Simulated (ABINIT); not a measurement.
A run of ABINIT 10.8.3 (patched build):

run.abi

```
ndtset 2

pp_dirpath "./"
pseudos "Hf.GGA_PBE-JTH.xml, Te.GGA_PBE-JTH.xml"

acell 7.5445428678 7.5445428679 13.2892395309
rprim
     1.0000000000     0.0000000000     0.0000000000
    -0.5000000000     0.8660254038     0.0000000000
     0.0000000000     0.0000000000     1.0000000000
ntypat 2
znucl 72 52
natom 3
typat 1 2 2
xred
     0.0000000000     0.0000000000     0.0000000000
     0.6666666667     0.3333333333     0.7526993500
     0.3333333333     0.6666666667     0.2473006500

ecut 17.0
pawecutdg 34.0

ixc -144130

occopt 3
tsmear 0.05 eV

nstep 100

iomode 3
prtwf 0
prteig 0
prtebands 0
enunit 1
prtden1 1

kptopt1 1
ngkpt1 8 8 4
nshiftk1 1
shiftk1 0.0 0.0 0.0
nband1 16
tolvrs1 1.0e-9

iscf2 -2
getden2 1
nband2 20
nbdbuf2 2
tolwfr2 1.0e-12
kptopt2 -7
ndivsm2 8
prteig2 1
prtvol2 -3
kptbounds2
     0.0000000000     0.0000000000     0.0000000000
     0.5000000000     0.0000000000     0.0000000000
     0.3333333333     0.3333333333     0.0000000000
     0.0000000000     0.0000000000     0.0000000000
     0.0000000000     0.0000000000     0.5000000000
     0.5000000000     0.0000000000     0.5000000000
     0.3333333333     0.3333333333     0.5000000000
     0.0000000000     0.0000000000     0.5000000000
```

Potentials or basis: JTH PAW PBE v2.0.

Command:

```console
$ abinit run.abi > log 2>&1
```

Hardware: 1 thread of Arm Neoverse V1, on a shared host.

Q: How long does it take, and how much memory?

A: Wall time 2.5 min on 1 thread of Arm Neoverse V1, on a shared host, peak memory 0.18 GiB. Counts: scf iterations 13, mpi ranks 1, k points 35, bands 16, plane waves 2206.
